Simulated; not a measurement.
**CdTe: a vibration from a frozen displacement**

All numbers below come from an electronic-structure code, DFT PBE, scalar-relativistic, plane waves, PAW. Cutoff 420 eV, Γ-centred 6×6×4 k-points, Gaussian smearing of 0.05 eV. Spin–orbit coupling is left out, which matters for the heavy elements here. No spin polarisation. Energies are free energies at this smearing, counted from the undisturbed cell; pressure is positive in compression.

Reference structure (relaxed at this level; this wurtzite form isn't the usual structure):

```
Cd Te
1.0
     4.67673    0.00000    0.00000
    -2.33837    4.05017    0.00000
     0.00000    0.00000    7.66549
Cd Te
2 2
Direct
  0.33333 0.66667 0.00022
  0.66667 0.33333 0.50022
  0.33333 0.66667 0.37478
  0.66667 0.33333 0.87478
```

Every Te atom is moved by x along the Cartesian unit vector (-0.816, -0.471, 0.335); the cell and all other atoms stay fixed. The cell's volume is 145.20 Å³; the moved atoms weigh 255.200 u together and the others 224.828 u.

```
  x (Å)  ΔE (meV/cell) total force on the moved atoms along the move (eV/Å) pressure (GPa)
-0.1000          36.01                                                0.7044          0.0870
-0.0500           9.21                                                0.3640          0.0025
 0.0000           0.00                                                0.0001         -0.0237
 0.0250           2.38                                               -0.1920         -0.0136
 0.0750          22.05                                               -0.6002          0.0558
 0.1000          39.75                                               -0.8175          0.1164
```

Problem. What frequency belongs to this motion?

Solution. The force constant is k = −dF/dx = 7.549 eV/Å², from the parabola through x = -0.0500, 0 and 0.0250. In every cell the moved atoms swing against the rest, so the mass is μ = m₁m₂/(m₁ + m₂) = 119.527 u, and ν̃ = 521.5 cm⁻¹ × √(|k|/μ) = 131 cm⁻¹. To first order in x, and within 1 %, the force on every atom lies along the move and, within each of the two groups, in proportion to the atom's mass, so this is itself a mode at the zone centre of this cell, taken without macroscopic field (the transverse frequency in a polar insulator).

Problem. How far does the harmonic law reach?

Solution. At x = -0.100 Å, kx²/2 = 37.75 meV against the computed 36.01 meV (-4.6 %): the well is still close to harmonic there.

Cost: 6 runs of about 2 core-minutes in all, on Intel Xeon Platinum 8259CL (Skylake/Cascade Lake) (shared hosts).

The 131 cm⁻¹ mode is the polar optical vibration of the Cd sublattice against the Te sublattice, its low frequency reflecting two heavy atoms joined by fairly soft, partly ionic bonds. The move mixes the axial and basal directions, yet the restoring force stays nearly parallel to it, which suggests that the two transverse modes lie close together, as expected for almost regular tetrahedra.

The well is slightly lopsided: 39.75 meV at +0.1000 Å against 36.01 meV at -0.1000 Å. A positive move pushes half of the Te atoms straight towards a Cd neighbour, and bond compression costs more than stretching; the other Te layer, differently oriented, probably offsets part of this cubic term. Pressure rises for displacements of either sign, so the mode should stiffen as the cell shrinks. That fits a frequency somewhat below the measured transverse mode of zinc-blende CdTe, since PBE typically overestimates the lattice constant. The splitting between longitudinal and transverse modes remains undetermined.
